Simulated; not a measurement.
**B₂W: zone-centre modes**

Computed with DFT PBE, scalar-relativistic, plane waves, PAW. Plane waves to 420 eV; Γ-centred k mesh 12×12×4; Fermi-Dirac smearing of 0.15 eV. No spin polarisation. Phonons by linear response, acoustic sum rule imposed.

Relaxed structure:
```xyz
12
Lattice="3.0174 0.0000 0.0000 -1.5087 2.6131 0.0000 0.0000 0.0000 14.0654" Properties=species:S:1:pos:R:3 pbc="T T T"
B     0.0000    1.7421   13.7443
B     1.5087    0.8710    6.7115
B     0.0000    1.7421    7.3539
B     1.5087    0.8710    0.3212
B     0.0000    1.7421   10.5491
B     1.5087    0.8710    3.5164
B     0.0000    0.0000    3.5164
B     0.0000    0.0000   10.5491
W     0.0000    1.7421    1.8997
W     1.5087    0.8710    8.9324
W     0.0000    1.7421    5.1330
W     1.5087    0.8710   12.1657
```

It was relaxed at this level from a cell as deposited in COD. In a metal, frequencies depend on the k mesh and the smearing, soft modes most. Spin–orbit coupling is left out, which matters for heavy elements.

Optical modes at Γ:
```csv
frequency (cm⁻¹),degeneracy
91,2
91,2
130,2
132,1
169,1
203,1
379,2
382,2
427,2
432,2
486,1
514,1
525,1
536,1
610,2
619,1
620,2
660,1
704,1
705,1
884,2
894,2
```

All 33 optical modes at Γ are real: no displacement of atoms at fixed cell lowers the energy to second order. Strains and modes at other wave vectors aren't tested by this run.

The PBE phonon run behind this needed 25 min on one thread of Intel Xeon Platinum 8259CL (Skylake/Cascade Lake), with a peak memory of 2.5 GiB. The command was `dft run input.yaml --threads 1 --pin off --max-ram 2560MiB --backend cpu --events-out ev --progress --plain --runs-dir out`. The host was shared, and the program was a development build.
